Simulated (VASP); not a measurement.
InP, 4 atoms in the cell. The structure is hexagonal, space group P6_3mc (No. 186). The conventional cell has a = 4.168 Å, b = 4.168 Å, c = 6.840 Å, α = 90.00°, β = 90.00°, γ = 120.00°. Around In (site symmetry 3m) lie 4 P at 2.55 to 2.56 Å. P (site symmetry 3m) has 4 In at 2.55 to 2.56 Å as nearest neighbours. Measurements of this composition are mostly on another form, of space group No. 216.

* Program: VASP 6.6.1
* Task: relaxation of cell and atoms
* Functional: RPBE
* Potentials or basis: VASP PAW PBE potentials, release 64 (In_d, P)
* Cutoff: 600 eV
* k mesh: 12 × 12 × 6
* Occupations: gaussian, width 0.02 eV
* Spin: no spin polarisation
* Further INCAR settings: ALGO = Normal; EDIFF = 1e-07; IBRION = 2; EDIFFG = -0.005; NSW = 90; ISIF = 3

Potentials or basis: VASP PAW PBE potentials, release 64 (In_d, P).

Run with:

```sh
$ cat potpaw_PBE.64/In_d/POTCAR potpaw_PBE.64/P/POTCAR > POTCAR
$ mpirun -np 1 vasp_std > vasp.out
```

Hardware: 1 thread of Intel(R) Xeon(R) 6975P-C (Granite Rapids), on a shared host.

How long does it take, and how much memory?

Wall time 5.6 min on 1 thread of Intel(R) Xeon(R) 6975P-C (Granite Rapids) (shared host), peak memory 0.4 GiB. Counts: scf iterations 62, k points 76, ion steps 6.
